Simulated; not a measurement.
# EuP: fixed spin moment, part 2 of 2

Does EuP want a moment, and how stiff is it? The total moment is held at a row of values. Methods of the runs shown: LAPW. Companion runs by PAW are cited.

DFT PBE; a Materials Project cell.

**9. Field of 300 T on the spins, LAPW**

Input file input.yaml:

```yaml
crystal:
  lattice:
    - [0.0, 2.9580733393, 2.9580733393]
    - [2.9580733393, 0.0, 2.9580733393]
    - [2.9580733393, 2.9580733393, 0.0]
  atoms:
    - { symbol: Eu, position: [0.0, 0.0, 0.0], spin: 6.4 }
    - { symbol: P, position: [0.5, 0.5, 0.5], spin: -0.2 }
magnetization:
  spin_polarized: true
  magnetic_field: 300
kpoints:
  mp_grid: { grid: [8, 8, 8] }
scf:
  occupations: { method: fermi_dirac, width: 0.05 }
  convergence: { dr2_threshold: 1.0e-10 }
hamiltonian:
  xc: pbe
  pseudopotentials: { kind: all_electron, lapw: { basis_error: 0.0005 } }
output:
  forces: true
  stress: true
  eigenvalues: false
```

Command:

```console
$ dft run input.yaml --threads 1 --pin off --max-ram 3072MiB --backend cpu --events-out ev --progress --plain --runs-dir out
```

Log, shortened:

```text
settings of this run that can trade accuracy for cost: output.eigenvalues: false. Do not mix this run's numbers with those of runs without the same settings; the input reference describes each key
LAPW: plane waves up to 7.635 Å⁻¹, error target 5.0e-4 eV per atom; small_component_spin mean_spin; P in spheres of 1.183 Å, 13 of its electrons in bands, Dirac shells []; Eu in spheres of 1.775 Å, 33 of its electrons in bands, Dirac shells []
[...]
Pseudopotentials: kind: all_electron
Pseudopotential: Eu, LAPW, valence charge 33, Koelling and Harmon's equation, gaussian nucleus
Pseudopotential: P, LAPW, valence charge 13, Koelling and Harmon's equation, gaussian nucleus
Functional definition: PBE
[...]
Crystal: 2 atoms, lattice volume = 51.767 Å³
Basis set: ecut = 222.0694040653182 eV, 387 PW (Γ), exchange–correlation at level 2
[...]
SCF converged after 24 iterations
Magnetization: 6.2603 μB (26.1301 up, 19.8699 down)
Absolute magnetization: 6.7540 μB (∫|ρ↑−ρ↓|)
Spin contamination: 0.2285 ħ² per cell (⟨S²⟩ above its minimum at these occupations)
Per-site moments (μB) at R_I (Å): [(6.480929369523718, 1.7747834752723324), (-0.18497968325451364, 1.1832898199489397)]
Free energy (F): -304382.710230 eV
[...]
E sigma→0 (E₀):  -304382.693476 eV
Entropy (-TS):   -0.033507 eV (-16.754 meV/atom)
Fermi energy:    10.767405 eV
[...]
--- Forces (eV/Å), atoms counted from 1 ---
  atom   1  Eu     0.00000000    -0.00000000    -0.00000000
  atom   2  P      0.00000000    -0.00000000     0.00000000
[...]
--- Stress (GPa, compression-positive) ---
       -1.407251      -0.000000       0.000000
       -0.000000      -1.407251      -0.000000
        0.000000      -0.000000      -1.407251
  P = ⅓ Tr σ = -1.4073 GPa (-14.073 kbar)
settings of this run that can trade accuracy for cost: output.eigenvalues: false. Do not mix this run's numbers with those of runs without the same settings; the input reference describes each key
```

Wall time 40 s (1 thread of Arm Neoverse V2, shared host); peak memory 0.46 GiB.

Result: total moment 6.26 μB; site moments Eu1 6.48, P2 -0.18 μB; pressure -1.41 GPa.

**10. Field of 600 T on the spins, LAPW**

input.yaml: that of step 9 with these lines changed.

```diff
@@ -10,3 +10,3 @@
   spin_polarized: true
-  magnetic_field: 300
+  magnetic_field: 600
 kpoints:
```

Command:

```console
$ dft run input.yaml --threads 1 --pin off --max-ram 3072MiB --backend cpu --events-out ev --progress --plain --runs-dir out
```

Log, shortened:

```text
settings of this run that can trade accuracy for cost: output.eigenvalues: false. Do not mix this run's numbers with those of runs without the same settings; the input reference describes each key
LAPW: plane waves up to 7.635 Å⁻¹, error target 5.0e-4 eV per atom; small_component_spin mean_spin; P in spheres of 1.183 Å, 13 of its electrons in bands, Dirac shells []; Eu in spheres of 1.775 Å, 33 of its electrons in bands, Dirac shells []
[...]
[... 4 set-up lines as earlier in the session ...]
[...]
Crystal: 2 atoms, lattice volume = 51.767 Å³
Basis set: ecut = 222.0694040653182 eV, 387 PW (Γ), exchange–correlation at level 2
[...]
SCF converged after 24 iterations
Magnetization: 6.2936 μB (26.1468 up, 19.8532 down)
Absolute magnetization: 6.7402 μB (∫|ρ↑−ρ↓|)
Spin contamination: 0.2104 ħ² per cell (⟨S²⟩ above its minimum at these occupations)
Per-site moments (μB) at R_I (Å): [(6.490102072150435, 1.7747834752723324), (-0.17003648047817777, 1.1832898199489397)]
Free energy (F): -304382.819235 eV
[...]
E sigma→0 (E₀):  -304382.802319 eV
Entropy (-TS):   -0.033833 eV (-16.916 meV/atom)
Fermi energy:    10.763344 eV
[...]
--- Forces (eV/Å), atoms counted from 1 ---
  atom   1  Eu     0.00000000    -0.00000000    -0.00000000
  atom   2  P      0.00000000    -0.00000000    -0.00000000
[...]
--- Stress (GPa, compression-positive) ---
       -1.398141       0.000000       0.000000
        0.000000      -1.398141      -0.000000
        0.000000      -0.000000      -1.398141
  P = ⅓ Tr σ = -1.3981 GPa (-13.981 kbar)
settings of this run that can trade accuracy for cost: output.eigenvalues: false. Do not mix this run's numbers with those of runs without the same settings; the input reference describes each key
```

Wall time 41 s (1 thread of Arm Neoverse V2, shared host); peak memory 0.46 GiB.

Result: total moment 6.29 μB; site moments Eu1 6.49, P2 -0.17 μB; pressure -1.40 GPa.

**11. All runs together**

Rows by PAW come from runs of the same series that aren't printed here.

The reference is each method's run without spin polarisation. Energies of runs in a field hold the field's term.

| run | method | energy from the method's reference (meV/atom) | total moment (μB) | largest site moment (μB) | cycles | time |
| --- | --- | --- | --- | --- | --- | --- |
| free moments | LAPW | -3266.0 | 6.23 | 6.47 | 13 | 32 s |
| no spin polarisation | LAPW | 0.0 | – | – | 34 | 64 s |
| total moment held at 0 μB | LAPW | -1138.7 | 0.00 | 0.22 | 35 | 2.6 min |
| total moment held at 4.17 μB | LAPW | -2148.7 | 4.17 | 4.64 | 60 | 30 min |
| total moment held at 5.6 μB | LAPW | -3066.4 | 5.60 | 6.22 | 14 | 30 s |
| total moment held at 6.85 μB | LAPW | -3216.9 | 6.85 | 6.66 | 12 | 27 s |
| total moment held at 9.34 μB | LAPW | -1765.8 | 9.34 | 7.61 | 11 | 28 s |
| field of 300 T on the spins | LAPW | -3320.2 | 6.26 | 6.48 | 24 | 40 s |
| field of 600 T on the spins | LAPW | -3374.7 | 6.29 | 6.49 | 24 | 41 s |
| free moments from the typed start | PAW | -3253.2 | 6.22 | 6.41 | 11 | 5.4 s |
| no spin polarisation | PAW | 0.0 | – | – | 19 | 7.1 s |
| total moment held at 0 μB | PAW | -1081.1 | 0.00 | 0.21 | 76 | 4.1 min |
| total moment held at 2.05 μB | PAW | -1310.7 | 2.05 | 2.39 | 43 | 2.5 min |
| total moment held at 4.17 μB | PAW | -2117.1 | 4.17 | 4.69 | 38 | 2.1 min |
| total moment held at 5.6 μB | PAW | -3054.5 | 5.60 | 6.26 | 13 | 5.3 s |
| total moment held at 6.85 μB | PAW | -3203.2 | 6.85 | 6.52 | 11 | 4.8 s |
| total moment held at 7.78 μB | PAW | -2913.7 | 7.78 | 6.75 | 10 | 4.7 s |
| total moment held at 9.34 μB | PAW | -1749.8 | 9.34 | 7.07 | 11 | 6 s |
| field of 300 T on the spins | PAW | -3307.4 | 6.26 | 6.41 | 18 | 5.8 s |
| field of 600 T on the spins | PAW | -3361.9 | 6.29 | 6.42 | 20 | 5.6 s |

**12. Outcome**

The summary covers parts 1 to 2.

```
                quantity            value
      free moment (LAPW)     6.23 μB/cell
gain by magnetism (LAPW)  3266.0 meV/atom
       free moment (PAW)     6.22 μB/cell
 gain by magnetism (PAW)  3253.2 meV/atom
  moment in 300 T (LAPW)    6.260 μB/cell
```

In words: By LAPW the free run ends with 6.23 μB a cell, 3266.0 meV/atom under the non-magnetic one. Among the values held (LAPW) the energy is lowest at 6.85 μB (-3216.9 meV/atom) and highest at 0.00 μB (-1138.7); the free moment, which wasn't among them, lies lower still. A field of 300 T moves the moment from 6.227 to 6.260 μB a cell, 0.11 μB per 1000 T if taken as linear, which it needn't be. Spin fluctuations and temperature are left out. No U acts on the open f shell, so these are results of the method and may differ from the real material's. Other magnetic orders may lie lower; this is the state that the run reached. Spin-orbit coupling is left out, though the cell holds Eu; in elements this heavy it can shift bands and gaps by tenths of an eV. With one magnetic atom in the cell only ferromagnetic order fits; the real order can differ. The k mesh (8×8×8) wasn't tested for convergence.
